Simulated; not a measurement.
**InGa₃N₄ (P3m1), zone-centre modes**

Theory: DFT PBE, scalar-relativistic, plane waves, PAW. The runs took a 420 eV cutoff, a Γ-centred 12×12×4 mesh and Gaussian smearing (0.05 eV). No spin polarisation.

The undisturbed cell (relaxed at this level; it needn't be the usual structure):

```
CELL_PARAMETERS angstrom
3.30353 0.00000 0.00000
-1.65176 2.86094 0.00000
0.00000 0.00000 10.83082
ATOMIC_POSITIONS crystal
In 0.00000 0.00000 0.99831
Ga 0.66667 0.33333 0.25918
Ga 0.66667 0.33333 0.73804
Ga 0.00000 0.00000 0.49849
N 0.66667 0.33333 0.07958
N 0.66667 0.33333 0.55609
N 0.00000 0.00000 0.31662
N 0.00000 0.00000 0.79549
```

Harmonic modes by finite displacements of 0.02 Å, without the LO–TO term.

(1) At this geometry, is the structure stable against these modes?

(2) List the wavenumbers in cm⁻¹.

## Answers

(1) Yes: no mode is imaginary beyond 10 cm⁻¹, and only the three translations lie near zero.

(2) 0, 0, 0, 77, 77, 98, 98, 127, 127, 192, 216, 298, 469, 469, 478, 478, 483, 483, 492, 529, 529, 613, 655, 682.

Cost: 1 run of about 17 core-minutes, on Intel Xeon Platinum 8488C (Sapphire Rapids) (shared hosts).